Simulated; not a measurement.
## Magnetic orders of NaVF₃

The calculation used DFT PBE, scalar-relativistic, plane waves, PAW.

```
CELL_PARAMETERS angstrom
4.16784 0.00000 0.00000
0.00000 4.16784 0.00000
0.00000 0.00000 4.16784
ATOMIC_POSITIONS crystal
Na 0.00000 0.00000 0.00000
V 0.50000 0.50000 0.50000
F 0.00000 0.50000 0.50000
F 0.50000 0.00000 0.50000
F 0.50000 0.50000 0.00000
```

```json
{
 "plane-wave cutoff": "420 eV",
 "Γ-centred k-mesh": "8×8×8",
 "occupation rule": "Gaussian smearing, 0.1 eV",
 "list of starting moments (μB, in atom order)": "0 2 0 0 0",
 "check for lower electronic states after the SCF": "off"
}
```

Each order was relaxed in cell and atoms. A propagation vector, in units of the reciprocal vectors, doubles the cell, which takes an equally dense mesh. Site moments are spin moments in atom-centred spheres that scale with the neighbour distance. The states are those that the runs reached from these starts; a lower one can exist.

Problem. Order the starts by the energy of the state that they reach, lowest first.
A. ferromagnetic
B. antiferromagnetic, doubled cell, propagation vector (1/2, 1/2, 1/2)
C. no spin

Solution. B (0.00 meV/atom), A (12.1 meV/atom), C (299 meV/atom).

| start | ends | energy above lowest (meV/atom) | site moments (μB) | gap on mesh (eV) | volume (Å³/atom) |
| --- | --- | --- | --- | --- | --- |
| no spin | non-magnetic | 299 | none over 0.05 | metal | 13.23 |
| ferromagnetic | ferromagnetic | 12.1 | V +2.18 | metal | 13.95 |
| antiferromagnetic, doubled cell, propagation vector (1/2, 1/2, 1/2) | antiferromagnetic | 0.00 | V +2.16, V -2.16 | metal | 13.85 |

Symmetry holds off the tilts and polar distortions that many cubic perovskites undergo.

Cost: 3 runs of about 2.1 core-minutes in all, on Arm Neoverse V2 (shared hosts).